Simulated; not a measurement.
# TiCd (P4/nmm) under several functionals

Plane-wave DFT with scalar-relativistic PAW potentials. The same structure was relaxed (cell and atoms, symmetry kept) in separate runs at each level. No spin polarisation.

| level | cutoff (eV) | k mesh | V (Å³/atom) | a (Å) | c (Å) | B0 (GPa) |
| --- | --- | --- | --- | --- | --- | --- |
| LDA | 420 | 14×14×6 | 17.483 | 2.818 | 8.806 | – |
| PBEsol | 420 | 14×14×6 | 18.183 | 2.857 | 8.908 | 94 |
| PBE | 420 | 14×14×6 | 19.201 | 2.907 | 9.089 | 79 |

Question: Where does r2SCAN (500 eV, k mesh 14×14×6) fall?

Answer: V (Å³/atom) 18.746, a (Å) 2.883, c (Å) 9.019, B0 (GPa) 89. Its volume is between those of PBEsol and PBE. The usual order of volumes, LDA < PBEsol < PBE, holds here (17.483, 18.183, 19.201 Å³/atom). As a rule LDA overbinds; PBEsol, built on the gradient expansion of slowly varying densities, lies between LDA and PBE; PBE's stronger gradient term for exchange weakens bonds. r2SCAN lies 2.4 % under PBE in volume. B0 goes from 93.7 to 79.1 GPa as the volume grows by 5.6 %; on one curve with B' = 5.2 the volume alone, B ∝ V^(−B'), would give 70.7 GPa, and the rest of the difference is the functional's own stiffness.

Run times: 19 of the runs behind this (inputs of 4 atoms) took 40 s to 6.1 min of wall time each (median 1.9 min), on one thread of various AMD EPYC and Arm Neoverse processors (where recorded). Some hosts were shared with other jobs. The program was a development build.
